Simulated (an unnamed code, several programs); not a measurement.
A 4-atom cell of SrGaSnH (P3m1) from a materials database, relaxed with PBE in the unnamed code (plane waves, PAW): space group P3m1 (No. 156), trigonal; a = 4.489 Å, c = 5.160 Å in the conventional setting, 22.51 Å³ an atom. Around Sr lie 3 H at 2.61 Å; around Ga lie 1 H at 1.74 Å and 3 Sn at 2.70 Å; around Sn lie 3 Ga at 2.70 Å; around H lie 1 Ga at 1.74 Å and 3 Sr at 2.61 Å. The cell was then scaled with its shape and fractional coordinates held, which makes it stiffer than a relaxed compression. Calculated for a static, non-magnetic cell.

```tsv
V (Å³/atom)	E (meV/atom)
21.163	12.45
21.839	2.93
22.514	0.00
23.865	10.04
```

(1) Pass a cubic E = c₀ + c₁u + c₂u² + c₃u³, with u = V − 22.345 Å³, through these points.

(2) Where is the minimum, and what bulk modulus follows?

(3) Predict the energy and the pressure at the withheld volume, 23.189 Å³.

Results:

(1) c₀ = 0.17, c₁ = -2.073, c₂ = 6.424, c₃ = -0.5183 (meV and Å³).

(2) dE/du = 0 at u = +0.165, so V₀ = 22.51 Å³. B = V₀ d²E/dV² = 22.51 × (2c₂ + 6c₃u) = 22.51 × 12.336 = 278 meV/Å³, and 1 meV/Å³ is 0.16022 GPa: 44 GPa. A third-order Birch-Murnaghan fit to all five points gives 22.51 Å³ and 44 GPa.

(3) With u = +0.844: E ≈ 2.68 meV and P = −dE/dV ≈ -1.23 GPa. The run gives 2.65 meV and, from its stress, -1.22 GPa.

Cost: 5 of the runs behind this (PBE single point; inputs of 4 atoms) took 2.9 to 3.2 s of wall time each (median 3 s), on 2 threads of Arm Neoverse V2. Launch command: `dft run input.yaml --threads 2 --pin off --max-ram 2764MiB --backend cpu --events-out ev --progress --plain --runs-dir out`. The hosts were shared, so the times are rough. The unnamed code was a development build.
